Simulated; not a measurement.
Be, settings compared

Input:

```yaml
crystal:
  lattice:
    - [2.32235861, 0.0, 0.0]
    - [-1.16117931, 2.01122596, 0.0]
    - [0.0, 0.0, 3.63172021]
  atoms:
    - { symbol: Be, position: [0.33333, 0.66667, 0.25] }
    - { symbol: Be, position: [0.66666, 0.33333, 0.75] }
  symmetry: { tolerance: 0.0003 }
kpoints:
  mp_grid: { grid: [9, 9, 5], shift: [0, 0, 0] }
magnetization:
  spin_polarized: false
scf:
  occupations: { method: gaussian, width: 0.0413 }
hamiltonian:
  pseudopotentials: { kind: paw }
  xc: pbesol
basis:
  ecutwfc: 420
output:
  forces: true
  stress: true
  eigenvalues: true
  write_density: true
  write_potential: true
  elf: true
  volumetric_format: npy
```

The command:

```bash
dft run input.yaml --threads 1 --pin off --max-ram 2560MiB --backend cpu --events-out ev --progress --plain --runs-dir out
```

Origin of the cell: a database entry, scaled a little.

Output of this run (shortened):

```
Warning: the atoms were moved onto the symmetric positions of the space group found under crystal.symmetry.tolerance 3.0e-4 (fractional; no operation is sought that the atoms, as they stand i […]
Pseudopotentials: kind: paw
Pseudopotential: Be, paw, valence charge 2, recommended cutoff 420 eV (normal), Be.paw
Functional definition: PBEsol
  exchange = pbesol_x
  correlation = pbesol_c
Crystal: 2 atoms, lattice volume = 16.963 Å³
Basis set: ecut = 420 eV, 313 PW (Γ), exchange–correlation on 32×32×50 points (8 copies of the dense FFT grid, shifted against one another)
Bands: 6, of which v1, the nominal top of the filled ones, is band 2 counted from 1 (1 counted from 0)
Symmetry: 24 space group operations
Space group: P63/mmc (ITA 194), of the structure as read, at distance tolerance 7.7e-4 Å
k-points: 36 of 405
Initial density: superposition of atomic densities (neutral atoms: chi_scale 0, normalization atom), corrected by the library's trained network
Functional: x = pbesol(κ = 0.804, μ = 0.123457), c = pbesol(β = 0.046)
SCF iter   1: F=—  HF=-180.674952 eV  Δρ=1.20e-3  dr2=1.85e-4
SCF iter   2: F=—  HF=-180.674886 eV  Δρ=5.60e-4  dr2=3.85e-5
SCF iter   3: F=—  HF=-180.674868 eV  Δρ=1.61e-5  dr2=1.60e-8
SCF iter   4: F=-180.674868 eV  HF=-180.674868 eV  Δρ=2.61e-6  dr2=4.04e-10
SCF iter   5: F=-180.674868 eV  HF=-180.674868 eV  Δρ=3.14e-7  dr2=9.34e-12
SCF iter   6: F=-180.674868 eV  HF=-180.674868 eV  Δρ=2.63e-8  dr2=1.02e-13
SCF 1 converged in 6 iterations: F = -180.674868 eV  dr2 = 1.02e-13
SCF converged after 6 iterations
Free energy (F): -180.674868 eV
Harris-Foulkes:  -180.674868 eV  (|F-HF|=2.84e-14)
Internal energy: -180.674554 eV  (E = F + TS)
E sigma→0 (E₀):  -180.674711 eV
Entropy (-TS):   -0.000315 eV (-0.157 meV/atom)
Fermi energy:    7.227095 eV
--- Per-component energies (eV) ---
  E_band       = 10.448809
  E_kinetic    = 40.292767
  E_local      = 5.054466  (includes V_loc(G=0)·N_el)
  E_nonlocal   = 8.526652
  E_hartree    = 0.076590
  E_xc         = -38.753449
  E_vxc        = -40.968432  (∫ρ·V_xc dr)
  E_paw        = -114.340181  (= ΣΔE_a)
  E_vpaw       = -2.609823  (= ΣTr[D̂ρ^β])
  E_aug_tail   = -0.000001  (compensation charges beyond the density's cutoff)
  E_ewald      = -81.550460
  E_core_change = 0.019063  (= ΣΔE_core)
  E_smearing   = -0.000315  (= −TS)
  Σ components = -180.674868   (vs F -180.674868, Δ=0.00e0)
--- Forces (eV/Å), atoms counted from 1 ---
  atom   1  Be     0.000000     0.000000     0.000000
  atom   2  Be    -0.000000    -0.000000     0.000000
  max |Σ_I F_I| component: 3.70e-17 eV/Å
--- Stress (GPa, compression-positive) ---
       -7.717403       0.000000       0.000000
        0.000000      -7.717403       0.000000
        0.000000       0.000000     -10.455325
  P = ⅓ Tr σ = -8.6300 GPa (-86.300 kbar)
```

The same input was run again with these changes:

1. `scf.lower_state_search` default → light; `basis.ecutwfc` 420 → "300 eV"
2. `hamiltonian.dispersion` default → d4; `basis.ecutwfc` 420 → "14.7 Ry"; `basis.xc_grid` default → 1
3. `scf.eigensolver.kind` default → davidson; `basis.precision` default → f64; `hamiltonian.dispersion` default → d3bj; `scf.n_extra_bands` default → 16
4. `basis.ecutwfc` 420 → "40 Ry/bohr"; `scf.max_iter` default → 100

```tsv
run	end	SCF iterations	P (GPa)	max force component (eV/Å)	gap on mesh (eV)	moment (μB)	ΔE(σ→0) (meV/atom)
base	converged	6	-8.63	0.000	none	–	0
1	converged	6	-8.59	0.000	none	–	4.69
2	converged	6	-9.41	0.000	none	–	–
3	converged	6	-13.44	0.000	none	–	–
4	input refused	0	–	–	–	–	–
```

Energies are compared only where functional, datasets, charge and starting cell are the same.

Not properties of the system: run 1 (too coarse or loose: `basis.ecutwfc` = "300 eV"), run 2 (too coarse or loose: `basis.ecutwfc` = "14.7 Ry").

Caveats of the base run: the k mesh is coarse if the cell is a metal.

Run 1: the cutoff lies below the datasets' advice.
Run 2: the cutoff lies below the datasets' advice.

Time of the base run: 0.85 s on 1 thread of Arm Neoverse V1, on a shared host, peak memory 0.24 GiB, from the program's own first density.
